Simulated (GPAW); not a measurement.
A run of GPAW 26.7.0 is set up as follows.

Contents of run.py:

```python
from ase.eos import EquationOfState
from ase.io import Trajectory
from ase.spacegroup import crystal
from ase.units import GPa
from gpaw import GPAW, PW

# Zr 2c
atoms = crystal(['Zr'],
                basis=[[0.6666666667, 0.3333333333, 0.75]],
                spacegroup=194, setting=1,  # P6_3/mmc
                cellpar=[3.232, 3.232, 5.147, 90.0, 90.0, 120.0],
                primitive_cell=True)

traj = Trajectory('eos.traj', 'w')
volumes, energies = [], []
for x in [0.94, 0.96, 0.98, 1.0, 1.02, 1.04, 1.06]:
    a = atoms.copy()
    a.set_cell(atoms.cell * x**(1 / 3), scale_atoms=True)
    calc = GPAW(mode=PW(1600),
                xc='LDA',
                kpts={'size': (7, 7, 4), 'gamma': True},
                occupations={'name': 'fermi-dirac', 'width': 0.05},
                setups='hgh',
                nbands=-12,
                convergence={'density': 1e-05, 'energy': 1e-05},
                maxiter=150,
                txt=f'eos-{x:.2f}.txt')
    a.calc = calc
    energies.append(a.get_potential_energy(force_consistent=True))
    volumes.append(a.get_volume())
    p = -a.get_stress()[:3].mean() / GPa
    calc.write(f'eos-{x:.2f}.gpw')
    traj.write(a)
    print(f'{x:.2f} {volumes[-1]:10.4f} A^3 {energies[-1]:14.6f} eV {p:9.3f} GPa', flush=True)

v0, e0, B = EquationOfState(volumes, energies, eos='birchmurnaghan').fit()
print(f'V0 = {v0:.4f} A^3, E0 = {e0:.6f} eV, B0 = {B / GPa:.2f} GPa')
```

Potentials or basis: HGH pseudopotentials, pw.

The run is started by

```bash
$ OMP_NUM_THREADS=1 python run.py
```

Predict the equilibrium volume.

21.22 Å³/atom (rough: see the caveat).

Estimate the bulk modulus at fixed shape and positions.

101 GPa (rough).

Energy against volume, from the lowest point:
```tsv
volume (Å³/atom)	energy (meV/atom)
21.884	0.00
22.350	11.36
22.815	27.88
23.281	49.11
23.746	74.63
24.212	104.07
24.678	137.06
```

Caveat: the minimum lies near or beyond the end of the volumes run; the cell was scaled at fixed shape and fractional positions, which overstates the stiffness of a crystal with free parameters, most of all of layers and chains; HGH potentials are hard and often keep d shells in the core, so these values are rough.

Timing: the LDA equation of state behind this (2 atoms in its input) needed 4 min of wall time on one thread of Arm Neoverse V2. The host was shared with other jobs.
